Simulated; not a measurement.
# ZrRh: a single-point run

The task is a single-point run on ZrRh. The structure is shown as the input types it.

Program: an electronic-structure code. Level of theory: DFT, PBE, PAW with the program's default frozen-core files, scalar-relativistic (as first typed). These are calculated values, not measurements.

## Step 1: The system as given

The structure is cubic, space group Pm-3m (No. 221). The conventional cell has a = 3.255 Å, b = 3.255 Å, c = 3.255 Å, α = 90.00°, β = 90.00°, γ = 90.00°. Zr (site symmetry m-3m) is surrounded by 8 Rh at 2.82 Å. Rh (site symmetry m-3m) is surrounded by 8 Zr at 2.82 Å.

As a file:

```
Zr Rh
1.0
     3.25500    0.00000    0.00000
     0.00000    3.25500    0.00000
     0.00000    0.00000    3.25500
Zr Rh
1 1
Direct
  0.50000 0.50000 0.50000
  0.00000 0.00000 0.00000
```

## Step 2: The run

input.yaml

```yaml
crystal:
  lattice:
    - [3.255, 0.0, 0.0]
    - [0.0, 3.255, 0.0]
    - [0.0, 0.0, 3.255]
  atoms:
    - { symbol: Zr, position: [0.5, 0.5, 0.5], spin: 2.0 }
    - { symbol: Rh, position: [0.0, 0.0, 0.0], spin: 0.35 }
kpoints:
  mp_grid: { grid: [10, 10, 10] }
scf:
  occupations: { method: fermi_dirac, width: 0.1 }
  lower_state_search: "off"
  max_iter: 60
hamiltonian:
  xc: pbe
  pseudopotentials: { kind: paw }
output:
  forces: true
  stress: true
  eigenvalues: true
```

Run with:

```
$ dft run input.yaml --threads 1 --pin off --max-ram 3072MiB --backend cpu --events-out ev --progress --plain --runs-dir out
```

**Question.** How will this run end, and is anything wrong with its input?

Nothing was computed: the input was turned down at the start. The line that matters: «inconsistent input (magnetization.spin_polarized): false but per-atom `spin:`, `per_species`, `initial_magnetization`, `magnetic_field`, or `spin_locking` is set»

Starting moments are given, but spin polarisation is off.

The cure: switch spin polarisation on, or remove the moments.
